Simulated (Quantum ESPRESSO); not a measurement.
## RuN: single point with PBEsol

The system is RuN.

```xyz
2
Lattice="0.0000 2.2821 2.2821 2.2821 0.0000 2.2821 2.2821 2.2821 0.0000" Properties=species:S:1:pos:R:3 pbc="T T T"
Ru    0.0000    0.0000    0.0000
N     1.1411    1.1411    1.1411
```

The cell comes from a database or a generator and needn't be the stable form of this composition.

```yaml
Program: Quantum ESPRESSO 7.5
Task: single point
Functional: PBEsol
Potentials_or_basis: PseudoDojo 0.4.1 SR PBEsol standard
Cutoff: 1143 eV
Density_cutoff: 4572 eV
k_mesh: 12 × 12 × 12
Occupations: fermi-dirac, width 0.05 eV
Spin: no spin polarisation
k_mesh_of_the_self-consistent_run: 12 × 12 × 12
```

```yaml
Band_gap_on_the_k_mesh_mean-field_level: none (metal or under the smearing width)
```

Levels at points of the mesh, in eV from the Fermi level:
```tsv
k point	band 7	band 8	band 9	band 10	band 11	band 12	band 13	band 14
(0.00, 0.00, 0.00)	-6.92	-6.92	-1.56	-1.56	1.27	4.38	4.38	4.38
(0.00, 0.00, -0.50)	-6.26	-6.26	-1.07	-1.07	-0.71	2.62	2.62	6.35
(0.00, -0.50, -0.50)	-4.65	-4.65	-2.70	-0.57	0.31	0.69	0.69	8.84
```

Wall time 55 s on 1 thread of AMD EPYC 7R43 64-Core Processor (Zen 3), on a shared host, peak memory 0.08 GiB.
